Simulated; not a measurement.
# What moves the field gradients of CaH12Cl2O6?

Cell of run 1: an entry of the Crystallography Open Database (COD), taken as it stands.

Space group P321 (No. 150); a = 7.8759, c = 3.9545 Å, γ = 120.00°.

| site | Wyckoff | site symmetry | x | y | z |
| --- | --- | --- | --- | --- | --- |
| Ca | 1a | 32. | 0.0000 | 0.0000 | 0.0000 |
| H2 | 6g | 1 | 0.4326 | 0.0988 | 0.9074 |
| H8 | 6g | 1 | 0.7670 | 0.1113 | 0.4835 |
| Cl | 2d | 3.. | 0.3333 | 0.6667 | 0.4249 |
| O16 | 3e | .2. | 0.3114 | 0.0000 | 0.0000 |
| O19 | 3f | .2. | 0.7868 | 0.0000 | 0.5000 |

One atom of each set is listed.

Relaxed positions (PBE, cell held):

Ca (0.0000, 0.0000, 0.0000)
H2 (0.4357, 0.1003, 0.9009)
H8 (0.7655, 0.1137, 0.4821)
Cl (0.3333, 0.6667, 0.4031)
O16 (0.3108, 0.0000, 0.0000)
O19 (0.7853, 0.0000, 0.5000)

All runs are DFT with the program (plane waves and PAW, scalar-relativistic unless spin–orbit coupling is named, Γ-centred meshes, Fermi–Dirac smearing where given) in this cell.

Run 1: PBE, atoms as given; 420 eV, 4×4×6 k-points, smearing 0.02 eV.
Run 2: PBE, atoms relaxed; 420 eV, 4×4×6 k-points, smearing 0.02 eV.
Run 3: r2SCAN, at the relaxed atoms; 500 eV, 4×4×6 k-points, smearing 0.02 eV.

| run | H2 V_zz (η) | O16 V_zz (η) | O19 V_zz (η) |
| --- | --- | --- | --- |
| 1 | 4.54 (0.13) | -14.67 (0.74) | -12.89 (0.80) |
| 2 | 3.57 (0.14) | -14.84 (0.71) | -13.33 (0.78) |
| 3 | ? | ? | ? |

V_zz in 10²¹ V/m²; 3 of the 6 sets of like atoms are followed.

Q: Estimate the row of run 3.

A: H2: 3.48 (0.15); O16: -15.18 (0.71); O19: -13.69 (0.78). It lies nearest to run 2, from whose tensors on these sites it differs by 0.36 at most (largest principal value of the difference, on O19). Taken one at a time, the positions of the atoms (as given or relaxed) move the tensors on these sites by up to 0.98 (largest principal value of the change, on H2), the functional (r2SCAN with its higher cutoff) by 0.36 (O19).

The lattice is static: at room temperature water may turn and average the couplings of its hydrogen. In runs 1, 3 the atoms aren't at the calculated equilibrium (largest force 1.7, 0.46 eV/Å).

Run times: 3 timed runs behind this (inputs of 21 atoms) needed 23 to 79 s of wall time each, on one thread of Arm Neoverse V2. Launch command: `dft run input.yaml --threads 1 --pin off --max-ram 2560MiB --backend cpu --events-out ev --progress --plain --runs-dir out`. The hosts were shared, and the program was a development build.
